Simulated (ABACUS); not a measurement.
MnSe:

```
Se Mn
1.0
     0.00000    2.73429    2.73429
     2.73429    0.00000    2.73429
     2.73429    2.73429    0.00000
Se Mn
1 1
Direct
  0.50000 0.50000 0.50000
  0.00000 0.00000 0.00000
```

The cell is a database's computed one.

```yaml
Program: ABACUS 3.10.1
Task: single point
Functional: PBEsol
Potentials_or_basis: PseudoDojo NC SR 0.4.1 PBEsol standard
Cutoff: 1320 eV
Density_cutoff: 5279 eV
Basis: plane waves
k_mesh: 8 × 8 × 8
Occupations: fermi-dirac, width 0.05 eV
Spin: collinear spin, ferromagnetic start
Starting_moments: "[0.0, 4.0] μB"
```

On this cell: pressure -5.9 GPa; largest force zero by symmetry; net moment 4.72 μB per cell; band gap on the k mesh none (metal or under the smearing width).

The same run follows on a disturbed copy (atoms moved at random, drawn with an rms of 0.05 Å):

```
Se Mn
1.0
     0.00000    2.73429    2.73429
     2.73429    0.00000    2.73429
     2.73429    2.73429    0.00000
Se Mn
1 1
Direct
  0.49184 0.49305 0.52051
  0.00102 0.01316 0.98315
```

What changes?

The energy (extrapolated to zero smearing) moves by +7.3 meV/atom; pressure -5.4 GPa; largest force 0.242 eV/Å; net moment 4.73 μB per cell; band gap on the k mesh none (metal or under the smearing width).

Forces in eV/Å, atoms in the order of the input:
```
Se  -0.092 -0.155  0.162
Mn   0.092  0.155 -0.162
```

Stress tensor (GPa, compression positive):
```
-5.64 -0.01  0.01
-0.01 -5.33  0.02
 0.01  0.02 -5.29
```

Caveats: a cell with one magnetic atom can't hold antiferromagnetic order, which such compounds often take; semilocal functionals often make such compounds metallic where correlation or magnetic order opens a gap, which also shifts bond lengths.

Timing: of two timed runs behind this (PBEsol single point; inputs of 2 atoms), the shorter took 19 s of wall time and the longer 2.4 min, on 4 MPI ranks of Intel Xeon 6975P-C (Granite Rapids). Launch command: `OMP_NUM_THREADS=1 mpirun -np 4 abacus > log`. The hosts were shared with other jobs.
